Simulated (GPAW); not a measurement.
Here is a GPAW 26.7.0 calculation.

File run.py:

```python
import numpy as np
from ase.dft.bandgap import bandgap
from ase.io import read, write
from gpaw import GPAW, PW
from gpaw.spinorbit import soc_eigenstates

atoms = read('POSCAR')

calc = GPAW(mode=PW(800),
            xc={'name': 'vdW-DF2', 'backend': 'libvdwxc'},
            kpts={'size': (7, 7, 7), 'gamma': True},
            occupations={'name': 'fermi-dirac', 'width': 0.05},
            nbands=11,
            convergence={'density': 1e-05, 'energy': 1e-05},
            maxiter=150,
            txt='gpaw.txt')
atoms.calc = calc
energy = atoms.get_potential_energy()
forces = atoms.get_forces()
calc.write('gs.gpw')
write('result.traj', atoms)
print(f'Energy: {energy:.6f} eV')
print('Forces (eV/A):')
print(forces.round(4))
print('Fermi level:', round(calc.get_fermi_level(), 4), 'eV')
print(f'Gap: {bandgap(calc)[0]:.4f} eV, direct: {bandgap(calc, direct=True)[0]:.4f} eV')

path = atoms.cell.bandpath('GXWKGLUWLK,UX', npoints=60, eps=1e-4)
bs_calc = calc.fixed_density(kpts=path, symmetry='off', nbands=20,
                             convergence={'bands': 'CBM+6.0', 'eigenstates': 1e-6}, txt='bands.txt')
bs = bs_calc.band_structure()
bs.write('bs.json')
print(f'Gap on the path: {bandgap(bs_calc)[0]:.4f} eV')

soc = soc_eigenstates(bs_calc, theta=0, phi=0)
np.savetxt('soc_bands.dat', soc.eigenvalues(), fmt='%.4f')
mesh = soc_eigenstates('gs.gpw', theta=0, phi=0)
np.savetxt('soc_mesh.dat', mesh.eigenvalues(), fmt='%.4f')
print('Fermi level with spin-orbit coupling:', round(mesh.fermi_level, 4), 'eV')
```

Contents of POSCAR:

```
BeSe
1.0
    0.0000000000      2.5350000000      2.5350000000
    2.5350000000      0.0000000000      2.5350000000
    2.5350000000      2.5350000000      0.0000000000
Se Be
1 1
Direct
    0.7500000000      0.7500000000      0.7500000000
    0.0000000000      0.0000000000      0.0000000000
```

Potentials or basis: GPAW PAW data sets (gpaw-data 1.2.1), pw.

Command:

```bash
$ OMP_NUM_THREADS=1 python run.py
```

(1) Predict the band gap along the path.

(2) Predict the band gap on the k mesh.

Results:

(1) 2.70 eV, indirect (least direct gap 4.77 eV).

(2) 2.82 eV, indirect (least direct gap 4.77 eV).

Caveat: spin-orbit coupling was added after a scalar SCF, so levels and gaps hold it while energy, forces, pressure and moments don't; this program's spin-orbit splittings come out too wide for heavy elements; the PAW data sets were made with another functional, which shifts forces and pressure a little; the mesh misses the band edges, which the band path finds closer together.

Time and hardware: the vdW-DF2 band structure behind this (2 atoms in its input) took 25 s of wall time on one thread of Arm Neoverse V1. The host was shared, so the time is rough.
